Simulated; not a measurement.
# HfS3: tests of the settings

The task here is to estimate one member of a computed series from the others.

Method: DFT PBE, scalar-relativistic, plane waves, PAW.

1 further run of the same task is left out (set aside as unsound or not needed). Runs told in other sessions of the task aren't counted.

## The structure to begin with

Symmetry: P2_1/m, No. 11, monoclinic system. Conventional cell: a = 5.134 Å, b = 3.599 Å, c = 9.169 Å, α = 90.00°, β = 97.56°, γ = 90.00°. Hf (site symmetry m) is surrounded by 8 S at 2.58 to 2.72 Å. S (site symmetry m) is surrounded by 1 S at 2.07 Å and 2 Hf at 2.59 Å. S (site symmetry m) is surrounded by 4 Hf at 2.58 to 2.72 Å.

Structure file:

```cif
data_structure
_symmetry_space_group_name_H-M 'P 1'
_symmetry_Int_Tables_number 1
_cell_length_a 5.1340
_cell_length_b 3.5989
_cell_length_c 9.1691
_cell_angle_alpha 90.000
_cell_angle_beta 97.557
_cell_angle_gamma 90.000
_cell_volume 167.94
loop_
_atom_site_label
_atom_site_type_symbol
_atom_site_fract_x
_atom_site_fract_y
_atom_site_fract_z
_atom_site_occupancy
Hf1 Hf 0.28558 0.75000 0.65136 1
Hf2 Hf 0.71442 0.25000 0.34864 1
S1 S 0.87573 0.75000 0.17818 1
S2 S 0.12427 0.25000 0.82182 1
S3 S 0.23770 0.25000 0.44810 1
S4 S 0.76230 0.75000 0.55190 1
S5 S 0.52716 0.25000 0.82195 1
S6 S 0.47284 0.75000 0.17805 1
```

Source of the structure: the Materials Project (structure only). It is taken as it stands there.

## The base run, which the others are set against

Contents of input.yaml:

```yaml
crystal:
  lattice:
    - [5.1340115123, 0.0, 0.0]
    - [0.0, 3.59888445, 0.0]
    - [-1.205881944, 0.0, 9.0894540011]
  atoms:
    - { symbol: Hf, position: [0.28558485, 0.75, 0.65135954] }
    - { symbol: Hf, position: [0.71441515, 0.25, 0.34864046] }
    - { symbol: S, position: [0.87572904, 0.75, 0.17818478] }
    - { symbol: S, position: [0.12427096, 0.25, 0.82181522] }
    - { symbol: S, position: [0.23770236, 0.25, 0.44809899] }
    - { symbol: S, position: [0.76229764, 0.75, 0.55190101] }
    - { symbol: S, position: [0.52715722, 0.25, 0.82195145] }
    - { symbol: S, position: [0.47284278, 0.75, 0.17804855] }
basis:
  ecutwfc: 420
kpoints:
  mp_grid: { grid: [6, 8, 4] }
hamiltonian:
  xc: pbe
scf:
  occupations: { method: gaussian, width: 0.02 }
output:
  forces: true
  stress: true
  eigenvalues: true
  populations: true
  write_density: true
  write_potential: true
  elf: true
  volumetric_format: npy
```

Its results, from an earlier run: -4608.0700 eV/atom at zero smearing, pressure 2.15 GPa, largest force 0.461 eV/Å, gap on the mesh 1.11 eV, in 8 SCF cycles and 49 s.

Set-up of the first run:

Contents of input.yaml:

```yaml
crystal:
  lattice:
    - [5.1340115123, 0.0, 0.0]
    - [0.0, 3.59888445, 0.0]
    - [-1.205881944, 0.0, 9.0894540011]
  atoms:
    - { symbol: Hf, position: [0.28558485, 0.75, 0.65135954] }
    - { symbol: Hf, position: [0.71441515, 0.25, 0.34864046] }
    - { symbol: S, position: [0.87572904, 0.75, 0.17818478] }
    - { symbol: S, position: [0.12427096, 0.25, 0.82181522] }
    - { symbol: S, position: [0.23770236, 0.25, 0.44809899] }
    - { symbol: S, position: [0.76229764, 0.75, 0.55190101] }
    - { symbol: S, position: [0.52715722, 0.25, 0.82195145] }
    - { symbol: S, position: [0.47284278, 0.75, 0.17804855] }
basis:
  ecutwfc: 420
kpoints:
  mp_grid: { grid: [1, 1, 1] }
hamiltonian:
  xc: pbe
scf:
  occupations: { method: gaussian, width: 0.02 }
output:
  forces: true
  stress: true
  eigenvalues: true
```

The run is started by

```console
dft run input.yaml --threads 2 --pin off --max-ram 5120MiB --backend cpu --events-out ev --progress --plain --runs-dir out
```

Steps of the session up to this table: K-point mesh set to 1×1×1; K-point mesh: 2×2×1; K-point mesh set to 2×4×1; K-point mesh: 4×4×2; K-point mesh: 4×6×2; K-point mesh set to 4×6×4; K-point mesh: 8×10×4; K-point mesh: 8×12×6.

One table of the session follows, with a row left open; its other results are not shown here.

| mesh | ΔE (meV/atom) | pressure (GPa) | largest change of a force component (eV/Å) | gap on the mesh (eV) |
| --- | --- | --- | --- | --- |
| 1×1×1 | 1100 | 11.85 | 2.590 | 1.007 |
| 2×2×1 | 149 | 3.88 | 0.589 | 1.122 |
| 2×4×1 | 32.8 | 2.53 | 0.416 | 1.167 |
| 4×4×2 | ? | ? | ? | ? |
| 4×6×2 | 1.17 | 2.17 | 0.013 | 1.107 |
| 4×6×4 | 1.15 | 2.17 | 0.012 | 1.107 |
| 6×8×4 | 0.10 | 2.15 | 0.001 | 1.109 |
| 8×10×4 | 0.01 | 2.15 | 0.000 | 1.109 |
| 8×12×6 | 0.00 | 2.15 | 0.000 | 1.109 |

**Question.** Estimate the row for 4×4×2.

The run gave: ΔE (meV/atom): 5.61; pressure (GPa): 2.26; largest change of a force component (eV/Å): 0.015; gap on the mesh (eV): 1.101. In the column «ΔE (meV/atom)» it lies between 4×6×2 (1.17) and 2×4×1 (32.8).

To keep in mind: The listed cell is far from this method's equilibrium (2.1 GPa, forces up to 0.46 eV/Å), so its values are not those of the relaxed crystal.

Time and hardware: 9 of the runs behind this (PBE single point; inputs of 8 atoms) took 1.9 to 88 s of wall time each (median 13 s), on 2 threads of Intel Xeon at 2.5 GHz (Skylake/Cascade Lake) or Intel Xeon at 2.7 GHz. The hosts were shared, and the program was a development build.
